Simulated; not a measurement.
# Al₄C₃: from a migration barrier to a jump rate

All numbers below come from an electronic-structure code, DFT PBEsol, scalar-relativistic, plane waves, PAW. Settings: plane waves to 420 eV, k-mesh 4×4×4 (Γ-centred), Gaussian smearing 0.05 eV. No spin polarisation.

In a supercell of 21 sites an atom of Al jumps into a neighbouring Al vacancy, a = 2.66 Å from site to site in the perfect crystal, with a cell charge of -3 (uniform background, no finite-size correction). The half-way point, relaxed in its symmetry, lies 1.745 eV above the relaxed vacancy. Take it as the barrier; the order of the saddle wasn't checked, and the cell is small.

**Question.** With an assumed attempt frequency of 10¹³ s⁻¹, how often does the jump happen, and how fast does the vacancy diffuse?

**Answer.** Transition-state theory gives Γ = ν exp(−E/k_BT), and one such jump direction contributes Γa²/6 to the vacancy's diffusion coefficient averaged over directions:

| T (K) | E/k_BT | Γ (1/s) | Γa²/6 (cm²/s) |
| --- | --- | --- | --- |
| 300 | 67.5 | 4.8 × 10^-17 | 5.6 × 10^-33 |
| 600 | 33.8 | 2.2 × 10^-2 | 2.6 × 10^-18 |
| 1000 | 20.3 | 1.6 × 10^4 | 1.9 × 10^-12 |
| 1500 | 13.5 | 1.4 × 10^7 | 1.6 × 10^-9 |

The rate reaches one jump a second at T = E/(k_B ln 10¹³) = 677 K. The number of equivalent jumps multiplies D if they link up through the crystal; a hop between two sites alone gives no long-range diffusion, which then waits on a higher barrier. In either case the atoms' own diffusion carries the vacancy concentration and a correlation factor besides. Rows above the melting point are formal, and so are rows where E/k_BT falls under about 3, since the theory needs rare jumps.

**Question.** How much does an error of 0.1 eV in the barrier matter?

**Answer.** It multiplies the rate by exp(0.1 eV/k_BT): 48 at 300 K and 3.2 at 1000 K, more than the usual doubt about ν at low temperature.

Cost: 2 runs of about 7 core-minutes in all, on Arm Neoverse V1 (shared hosts).